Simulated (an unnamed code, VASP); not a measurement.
## CuCl: VASP beside the unnamed code

Contents of INCAR:

```
PREC     = Accurate       # precision mode
ENCUT    = 520            # plane-wave cutoff, eV
EDIFF    = 1E-8           # SCF threshold, eV
ISMEAR   = -1             # smearing method
SIGMA    = 0.03           # smearing width, eV
LREAL    = False          # projectors in reciprocal space
LASPH    = True           # aspherical terms in the spheres
NELM     = 80             # most SCF steps
ALGO     = Normal         # electronic algorithm
ISIF     = 2              # what is computed and relaxed
LWAVE    = False          # write WAVECAR
LCHARG   = False          # write CHGCAR
GGA      = PE             # functional
LEFG     = True         
NBANDS   = 16             # bands
```

KPOINTS

```
regular mesh
0
Gamma
  11 11 11
```

Contents of POSCAR:

```
CuCl
1.0
    0.0000000000      2.6966502892      2.7372010000
    2.6966502892      0.0000000000      2.7372010000
    2.6966502892      2.6966502892      0.0000000000
Cu Cl
1 1
Direct
    0.0000000000      0.0000000000      0.0000000000
    0.7500000000      0.7500000000      0.7500000000
```

Input for the unnamed code:

```yaml
crystal:
  lattice:
    - [0.0, 2.6966502892, 2.737201]
    - [2.6966502892, 0.0, 2.737201]
    - [2.6966502892, 2.6966502892, 0.0]
  atoms:
    - { symbol: Cu, position: [0.0, 0.0, 0.0] }
    - { symbol: Cl, position: [0.75, 0.75, 0.75] }
kpoints:
  mp_grid: { grid: [11, 11, 11] }
scf:
  occupations: { method: fermi_dirac, width: 0.03 }
hamiltonian:
  xc: pbe
  pseudopotentials: { kind: paw }
output:
  forces: true
  stress: true
  eigenvalues: true
  efg: { contact_densities: true }
```

Change from the starting cell: z stretched by +1 % at fixed volume, PAW files.

Alike in both runs: task electric field gradients; functional PBE; k mesh 11 × 11 × 11; occupations fermi-dirac, width 0.03 eV; no spin polarisation.

|  | VASP | unnamed code |
| --- | --- | --- |
| version | VASP 6.6.1 | unnamed code |
| potentials or method | VASP PAW PBE potentials, release 64 (Cu, Cl) | PAW with the unnamed code's default frozen-core files, scalar-relativistic |
| plane-wave cutoff (eV) | 520 | 420 |
| valence electrons in the cell | 18 | 26 |

```csv
,VASP,unnamed code,unnamed code less VASP
pressure (GPa),0.2,0.1,-0.09
largest component of the traceless stress (GPa),0.12,0.12,+0.004
Vzz of the field gradient on the site that differs most (V/Å²),-1.7,-1.5,+0.19
```

The two sets of potentials don't hold the same shells in valence.

Caveats: an odd mesh through Γ misses points on the zone boundary, where band edges often lie.
